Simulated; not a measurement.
# Cd2TeSe (P3m1): reference runs

How does Cd2TeSe come out in PBE? The cell is run as given and disturbed.

Everything below comes from runs of the program. Logs are shortened: lines on timing, memory, paths and dates and some standing lists are left out, and cuts for length are marked.

## (1) Starting point

It takes space group P3m1 (No. 156, trigonal). Conventional cell: a = 4.491 Å, b = 4.491 Å, c = 7.341 Å, α = 90.00°, β = 90.00°, γ = 120.00°. Around Te (site symmetry 3m) lie 4 Cd at 2.80 to 2.84 Å. Cd (site symmetry 3m) is surrounded by 3 Se at 2.71 Å and 1 Te at 2.84 Å. Cd (site symmetry 3m) has 1 Se at 2.66 Å and 3 Te at 2.80 Å as nearest neighbours. Se (site symmetry 3m) has 4 Cd at 2.66 to 2.71 Å as nearest neighbours.

The cell comes from a database or a generator and needn't be the stable form of this composition.

## (2) Single point, PBE

The input, input.yaml:

```yaml
crystal:
  lattice:
    - [4.4912704693, 0.0, 0.0]
    - [-2.2456352347, 3.8895543217, 0.0]
    - [0.0, 0.0, 7.34132967]
  atoms:
    - { symbol: Te, position: [0.0, 0.0, 0.62788681] }
    - { symbol: Cd, position: [0.0, 0.0, 0.01510741] }
    - { symbol: Cd, position: [0.6666666667, 0.3333333333, 0.48369859] }
    - { symbol: Se, position: [0.6666666667, 0.3333333333, 0.12130819] }
hamiltonian:
  xc: pbe
  pseudopotentials: { kind: paw }
kpoints:
  mp_grid: { grid: [7, 7, 4] }
scf:
  occupations: { method: fermi_dirac, width: 0.05 }
output:
  forces: true
  stress: true
  eigenvalues: true
```

Potentials or basis: built-in PAW.

The run is started by

```console
> dft run input.yaml --threads 2 --pin off --max-ram 5120MiB --backend cpu --events-out ev --progress --plain --runs-dir out
```

Output:

```text
Warning: RAYON_NUM_THREADS=2 ignored (pool sized by the plan → 2); use --threads N
Engine: dft, x86_64-unknown-linux-gnu
Pseudopotentials: kind: paw
Pseudopotential: Te, paw, valence charge 16, recommended cutoff 420 eV (normal), Te.paw
Pseudopotential: Cd, paw, valence charge 20, recommended cutoff 420 eV (normal), Cd.paw
Pseudopotential: Se, paw, valence charge 16, recommended cutoff 420 eV (normal), Se.paw
Functional definition: PBE
  parameter kappa = 0.804
  parameter beta = 0.06672455060314922
  exchange = pbe_x(kappa = kappa, mu = beta*pi^2/3)
  correlation = pbe_c(beta = beta)
Crystal: 4 atoms, lattice volume = 128.246 Å³
Basis set: ecut = 420 eV, 2539 PW (Γ), exchange–correlation on 64×64×100 points (8 copies of the dense FFT grid, shifted against one another)
Bands: 44, of which v1, the nominal top of the filled ones, is band 36 counted from 1 (35 counted from 0)
Symmetry: 6 space group operations
Space group: P3m1 (ITA 156), of the structure as read, at distance tolerance 5.0e-5 Å
k-points: 28 of 196 (time reversal used)
Non-local potential: Te, projectors of the file, l = 0: 2, l = 1: 2, l = 2: 2, l = 3: 2
Non-local potential: Cd, projectors of the file, l = 0: 3, l = 1: 2, l = 2: 2, l = 3: 1
Non-local potential: Se, projectors of the file, l = 0: 2, l = 1: 2, l = 2: 3, l = 3: 1
PAW form: soft (Blöchl's): semilocal exchange-correlation on the pseudo side does not see the compensation charge
PAW one-centre angular grid: Te, 590 points (default); XC on 64 Gauss nodes
PAW one-centre angular grid: Cd, 590 points (default); XC on 64 Gauss nodes
PAW one-centre angular grid: Se, 590 points (default); XC on 64 Gauss nodes
Initial density: superposition of atomic densities (neutral atoms: chi_scale 0, normalization atom), corrected by the library's trained network
Initial wavefunctions: pseudopotential atomic-orbital guess
Functional: x = pbe(κ = 0.804, μ = 0.2195149727645171), c = pbe(β = 0.06672455060314922)
SCF iter   1: F=—  HF=-28960.041762 eV  |F-HF|=—  |Δ(HF+E_count)|=         —  Δρ=1.19e-3  dr2=3.93e-3  ethr=1.77e-3  ⟨swp⟩=7.2  Hψ=4880  notcnv=0  defer=13
preconditioner: auto → Resta (q_TF=auto, 2.478 Å⁻¹)  ε∞=3.9  [insulator: Δε(μ)=0.203 eV  Ē_g=11.617 eV  σ=0.050 eV  W_gap=0.73  n_scr=34 (ndim 8)  ℏωp=19.7 eV  f_vac=0.201  D(μ)=0.07/eV (n_scr^D=0)  ε∞_Penn≈3.9]
SCF iter   2: F=—  HF=-28960.041846 eV  |F-HF|=—  |Δ(HF+E_count)|=   8.36e-5  Δρ=6.75e-4  dr2=1.18e-3  ethr=5.46e-6  ⟨swp⟩=2.2  Hψ=1986  notcnv=0  defer=38
SCF iter   3: F=—  HF=-28960.041826 eV  |F-HF|=—  |Δ(HF+E_count)|=   1.94e-5  Δρ=2.87e-4  dr2=8.57e-5  ethr=1.64e-6  ⟨swp⟩=2.0  Hψ=1660  notcnv=0  defer=13
automatic band count: iteration 3 solves 43 bands in place of 44: the levels show a gap, and the empty bands left out lie too high to hold charge; the band table lists the bands solved (type scf.n_extra_bands for more)
SCF iter   4: F=—  HF=-28960.041825 eV  |F-HF|=—  |Δ(HF+E_count)|=   1.50e-6  Δρ=1.00e-4  dr2=2.04e-5  ethr=1.19e-7  ⟨swp⟩=2.0  Hψ=1941  notcnv=0  defer=13
SCF iter   5: F=—  HF=-28960.041848 eV  |F-HF|=—  |Δ(HF+E_count)|=   2.32e-5  Δρ=3.86e-5  dr2=3.29e-6  ethr=2.84e-8  ⟨swp⟩=2.0  Hψ=1641  notcnv=0  defer=13
SCF iter   6: F=—  HF=-28960.041852 eV  |F-HF|=—  |Δ(HF+E_count)|=   4.08e-6  Δρ=9.75e-6  dr2=1.89e-7  ethr=4.57e-9  ⟨swp⟩=2.0  Hψ=1662  notcnv=0  defer=13
SCF iter   7: F=-28960.041853 eV  HF=-28960.041852 eV  |F-HF|=1.91e-8  |Δ(HF+E_count)|=   4.43e-7  Δρ=3.20e-6  dr2=2.04e-8  ethr=1.39e-10  ⟨swp⟩=9.3  Hψ=5043  notcnv=0
SCF 1 converged in 7 iterations: F = -28960.041853 eV  dr2 = 2.04e-8
SCF converged after 7 iterations
Free energy (F): -28960.041853 eV
Harris-Foulkes:  -28960.041852 eV  (|F-HF|=1.91e-8)
Internal energy: -28960.041169 eV  (E = F + TS)
E sigma→0 (E₀):  -28960.041511 eV
Entropy (-TS):   -0.000683 eV (-0.171 meV/atom)
Fermi energy:    7.377620 eV
--- Per-component energies (eV) ---
  E_band       = -1707.194778
  E_kinetic    = 1308.301366
  E_local      = -12013.900542  (includes V_loc(G=0)·N_el)
  E_nonlocal   = -838.802890
  E_hartree    = 5862.300091
  E_xc         = -581.520665
  E_vxc        = -644.947946  (∫ρ·V_xc dr)
  E_paw        = -14740.895483  (= ΣΔE_a)
  E_vpaw       = -1242.443904  (= ΣTr[D̂ρ^β])
  E_aug_tail   = -0.000767  (compensation charges beyond the density's cutoff)
  E_ewald      = -7955.522278
  E_smearing   = -0.000683  (= −TS)
  E_closure    = 0.000000  (closes the sum)
  Σ components = -28960.041853   (vs F -28960.041853, Δ=0.00e0)
--- Forces (eV/Å), atoms counted from 1 ---
  atom   1  Te    -0.00000000    -0.00000000     0.00334201
  atom   2  Cd     0.00000000    -0.00000000    -0.00541661
  atom   3  Cd     0.00000000     0.00000000     0.00020695
  atom   4  Se     0.00000000     0.00000000     0.00184867
  max |Σ_I F_I| component: 1.90e-5 eV/Å
--- Stress (GPa, compression-positive) ---
        1.104774       0.000000      -0.000000
        0.000000       1.104774      -0.000000
       -0.000000      -0.000000       1.173326
  P = ⅓ Tr σ = 1.1276 GPa (11.276 kbar)
--- Band table (eV; the first three rows and the last of 28) ---
  k-point 0: bands = ["-94.8712", "-94.7455", "-55.9490", "-55.9326", "-55.9326", "-55.8151", "-55.8151", "-55.7995", "-39.8377", "-39.8377", "-39.8265", "-39.8265", "-39.8258", "-28.6753", "-28.6671", "-28.6671", "-28.6502", "-28.6502", "-5.3811", "-3.6354", "-1.0224", "-1.0224", "-0.9887", "-0.8796", "-0.8796", "-0.7709", "-0.7709", "-0.6486", "-0.6486", "-0.4163", "2.8052", "6.1084", "6.1084", "6.9145", "7.2357", "7.2357", "7.4522", "9.1861", "12.2121", "12.2121", "12.4905", "13.3473", "13.3473"]
  k-point 1: bands = ["-94.8712", "-94.7455", "-55.9489", "-55.9326", "-55.9326", "-55.8151", "-55.8151", "-55.7995", "-39.8377", "-39.8377", "-39.8265", "-39.8265", "-39.8258", "-28.6753", "-28.6670", "-28.6670", "-28.6502", "-28.6502", "-5.3722", "-3.6405", "-1.0210", "-1.0210", "-0.9528", "-0.8853", "-0.8853", "-0.7661", "-0.7661", "-0.6495", "-0.6495", "-0.5654", "3.2707", "5.7431", "6.1619", "6.1619", "7.1621", "7.1621", "8.3460", "9.4199", "12.0779", "12.3093", "12.3093", "13.0867", "13.0867"]
  k-point 2: bands = ["-94.8712", "-94.7455", "-55.9490", "-55.9326", "-55.9326", "-55.8151", "-55.8151", "-55.7995", "-39.8377", "-39.8377", "-39.8265", "-39.8265", "-39.8258", "-28.6752", "-28.6670", "-28.6670", "-28.6502", "-28.6502", "-5.3632", "-3.6458", "-1.0196", "-1.0196", "-0.8909", "-0.8909", "-0.8608", "-0.7614", "-0.7614", "-0.7581", "-0.6505", "-0.6505", "4.3374", "4.4191", "6.2239", "6.2239", "7.0801", "7.0801", "8.7331", "9.7005", "12.0272", "12.5636", "12.5636", "12.6901", "12.6901"]
  k-point 27: bands = ["-94.8712", "-94.7455", "-55.9489", "-55.9327", "-55.9327", "-55.8152", "-55.8152", "-55.7995", "-39.8377", "-39.8377", "-39.8265", "-39.8265", "-39.8258", "-28.6748", "-28.6673", "-28.6671", "-28.6499", "-28.6497", "-5.1580", "-3.3351", "-0.9257", "-0.9151", "-0.8639", "-0.8138", "-0.7746", "-0.7624", "-0.6874", "-0.6634", "-0.4133", "-0.1932", "2.9372", "3.1211", "4.6238", "5.0522", "5.7551", "6.0976", "10.1420", "10.3939", "12.0078", "12.2764", "12.8872", "13.2744", "14.2505"]
```

Run time: 7 s. Hardware: 2 threads of Intel Xeon at 2.70GHz, shared host; peak memory 0.47 GiB.

What came out:

| Quantity | Value |
| --- | --- |
| Free energy | -28960.0419 eV |
| Pressure | 1.1 GPa |
| Largest force | 0.005 eV/Å |
| Band gap on the k mesh | 0.22 eV, direct |

Forces in eV/Å, atoms in the order of the input:
```
Te   0.000  0.000  0.003
Cd   0.000  0.000 -0.005
Cd   0.000  0.000  0.000
Se   0.000  0.000  0.002
```

Caveat: odd divisions of the mesh miss points on the zone boundary, where band edges often lie, so the gap on the mesh can be too wide; spin-orbit coupling is left out, which moves the levels of the heavy elements. PBE gaps usually lie below the measured ones, often by a third to a half.

## (3) Single point, PBE (atoms moved at random, drawn with an rms of 0.05 Å)

The input, input.yaml:

```yaml
crystal:
  lattice:
    - [4.4912704693, 0.0, 0.0]
    - [-2.2456352347, 3.8895543217, 0.0]
    - [0.0, 0.0, 7.34132967]
  atoms:
    - { symbol: Te, position: [-0.008924, 0.006517, 0.628992] }
    - { symbol: Cd, position: [0.014456, 0.011365, 0.011164] }
    - { symbol: Cd, position: [0.672246, 0.335665, 0.485162] }
    - { symbol: Se, position: [0.658672, 0.333769, 0.12315] }
hamiltonian:
  xc: pbe
  pseudopotentials: { kind: paw }
kpoints:
  mp_grid: { grid: [7, 7, 4] }
scf:
  occupations: { method: fermi_dirac, width: 0.05 }
output:
  forces: true
  stress: true
  eigenvalues: true
```

Potentials or basis: built-in PAW.

The run is started by

```console
> dft run input.yaml --threads 2 --pin off --max-ram 5120MiB --backend cpu --events-out ev --progress --plain --runs-dir out
```

Output:

```text
Warning: RAYON_NUM_THREADS=2 ignored (pool sized by the plan → 2); use --threads N
[... 2 set-up lines as earlier in the session ...]
[... 70 lines left out ...]
  k-point 1: bands = ["-94.8564", "-94.7750", "-55.9347", "-55.9203", "-55.9145", "-55.8470", "-55.8441", "-55.8275", "-39.7975", "-39.7917", "-39.7903", "-39.7784", "-39.7775", "-28.7198", "-28.7172", "-28.6999", "-28.6894", "-28.6857", "-5.3201", "-3.7035", "-1.0216", "-0.9796", "-0.9640", "-0.9241", "-0.8957", "-0.7556", "-0.7544", "-0.6796", "-0.6751", "-0.5760", "3.2378", "5.7320", "6.1210", "6.2666", "7.0781", "7.1847", "8.4048", "9.4048", "12.0842", "12.2593", "12.3255", "13.0660", "13.1980"]
  k-point 2: bands = ["-94.8564", "-94.7750", "-55.9347", "-55.9202", "-55.9145", "-55.8470", "-55.8441", "-55.8275", "-39.7975", "-39.7917", "-39.7903", "-39.7784", "-39.7775", "-28.7198", "-28.7171", "-28.6999", "-28.6894", "-28.6857", "-5.3102", "-3.7101", "-1.0161", "-0.9719", "-0.9437", "-0.9042", "-0.8511", "-0.7872", "-0.7510", "-0.7481", "-0.6794", "-0.6756", "4.2859", "4.4245", "6.1815", "6.3466", "6.9740", "7.1066", "8.8102", "9.6734", "12.0423", "12.4328", "12.5075", "12.7444", "12.8512"]
  k-point 98: bands = ["-94.8564", "-94.7750", "-55.9347", "-55.9203", "-55.9146", "-55.8471", "-55.8441", "-55.8275", "-39.7975", "-39.7917", "-39.7903", "-39.7784", "-39.7775", "-28.7196", "-28.7172", "-28.7000", "-28.6891", "-28.6854", "-5.1475", "-3.4637", "-0.9490", "-0.9162", "-0.8629", "-0.8391", "-0.7851", "-0.7515", "-0.7217", "-0.6766", "-0.5601", "-0.2998", "2.9961", "3.6900", "4.8706", "5.1734", "5.9814", "6.1440", "9.8684", "10.6121", "11.6541", "12.1633", "12.7335", "13.3796", "14.2756"]
```

Run time: 25 s. Hardware: 2 threads of Intel Xeon at 2.70GHz, shared host; peak memory 0.69 GiB.

Results:

* Free energy: -28960.0097 eV
* Pressure: 1.3 GPa
* Largest force: 0.392 eV/Å
* Band gap on the k mesh: 0.24 eV, direct

Forces on the atoms (eV/Å):
```
Te   0.368 -0.118 -0.068
Cd  -0.299 -0.162  0.156
Cd  -0.371  0.100 -0.064
Se   0.302  0.180 -0.024
```

Caveat: odd divisions of the mesh miss points on the zone boundary, where band edges often lie, so the gap on the mesh can be too wide; spin-orbit coupling is left out, which moves the levels of the heavy elements.
